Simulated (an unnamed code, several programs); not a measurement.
An 8-atom cell of Cu₃SbS₄ started from a crystallographic database, relaxed with PBE in the unnamed code (plane waves, PAW): it is tetragonal, I-42m (No. 121); a = 5.430 Å, c = 10.837 Å in the conventional setting, 19.97 Å³ an atom. Around Cu lie 4 S at 2.30 Å; around Cu lie 4 S at 2.31 Å; around Sb lie 4 S at 2.49 Å; around S lie 3 Cu at 2.30–2.31 Å and 1 Sb at 2.49 Å. The cell was then scaled with its shape and fractional coordinates held, which makes it stiffer than a relaxed compression. The values are computed, spin-unpolarised, and not measurements.

```tsv
V (Å³/atom)	E (meV/atom)
18.772	17.46
19.371	4.13
19.970	0.00
21.169	13.60
```

Task: Pass a cubic E = c₀ + c₁u + c₂u² + c₃u³, with u = V − 19.820 Å³, through these points.

Result: c₀ = 0.25, c₁ = -3.336, c₂ = 11.316, c₃ = -1.1169 (meV and Å³).

Task: Where is the minimum, and what bulk modulus follows?

Result: dE/du = 0 at u = +0.151, so V₀ = 19.97 Å³. B = V₀ d²E/dV² = 19.97 × (2c₂ + 6c₃u) = 19.97 × 21.622 = 432 meV/Å³, and 1 meV/Å³ is 0.16022 GPa: 69 GPa. A third-order Birch-Murnaghan fit to all five points gives 19.97 Å³ and 68 GPa.

Task: Predict the energy and the pressure at the withheld volume, 20.570 Å³.

Result: With u = +0.750: E ≈ 3.64 meV and P = −dE/dV ≈ -1.88 GPa. The run gives 3.57 meV and, from its stress, -1.87 GPa.

Run times: 5 of the runs behind this (PBE single point; inputs of 8 atoms) needed 11 to 14 s of wall time each (median 13 s), on 2 threads of Arm Neoverse V1. Launch command: `dft run input.yaml --threads 2 --pin off --max-ram 3686MiB --backend cpu --events-out ev --progress --plain --runs-dir out`. The hosts were shared with other jobs. The unnamed code was a development build.
